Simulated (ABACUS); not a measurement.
## SnP under changes of volume

One of the cells (21.470 Å³/atom); the others are scaled copies at fixed shape and fractional positions:

```
Sn P
1.0
     0.00000    2.77934    2.77934
     2.77934    0.00000    2.77934
     2.77934    2.77934    0.00000
Sn P
1 1
Direct
  0.50000 0.50000 0.50000
  0.00000 0.00000 0.00000
```

The cell comes from a database or a generator and needn't be the stable form of this composition.

```yaml
Program: ABACUS 3.10.1
Functional: PBE
Potentials_or_basis: PseudoDojo NC SR 0.4.1 PBE standard
Cutoff: 1361 eV
Density_cutoff: 5442 eV
Basis: TZDP LCAO (the cutoffs set its grid)
k_mesh: 8 × 8 × 8
Occupations: fermi-dirac, width 0.05 eV
Spin: no spin polarisation
```

| volume (Å³/atom) | energy over the lowest point (meV/atom) | pressure (GPa) |
| --- | --- | --- |
| 20.181 | 37.60 | 7.5 |
| 20.611 | 20.46 | 5.3 |
| 21.040 | 8.92 | 3.4 |
| 21.470 | ? | ? |
| 21.899 | 0.00 | 0.2 |
| 22.328 | 1.27 | -1.1 |
| 22.758 | 5.84 | -2.3 |

What does the run at 21.470 Å³/atom give?

Energy over the lowest point 2.27 meV/atom; pressure 1.7 GPa.

Worked out: A Birch-Murnaghan fit of order 3 (a polynomial in V^(-2/3)) to the other rows has its minimum at 21.95 Å³/atom with B0 = V·E''(V) = 69 GPa and B' = 6.3. It gives 2.32 meV/atom at 21.470 Å³/atom, against the run's 2.27, and -dE/dV = 1.6 GPa, against 1.7.

Energies are extrapolated to zero smearing.

Caveats: the atomic orbitals were generated for these runs and aren't a published set; the basis of atomic orbitals isn't converged, which shifts pressures, moduli and gaps.

Run times: 7 timed runs behind this (PBE equation of state; inputs of 2 atoms) took 7.2 to 10 s of wall time each (median 7.9 s), on 4 MPI ranks of AMD EPYC 7B13 (Zen 3). Launch command: `OMP_NUM_THREADS=1 mpirun -np 4 abacus > log`. The hosts were shared, so the times are rough.
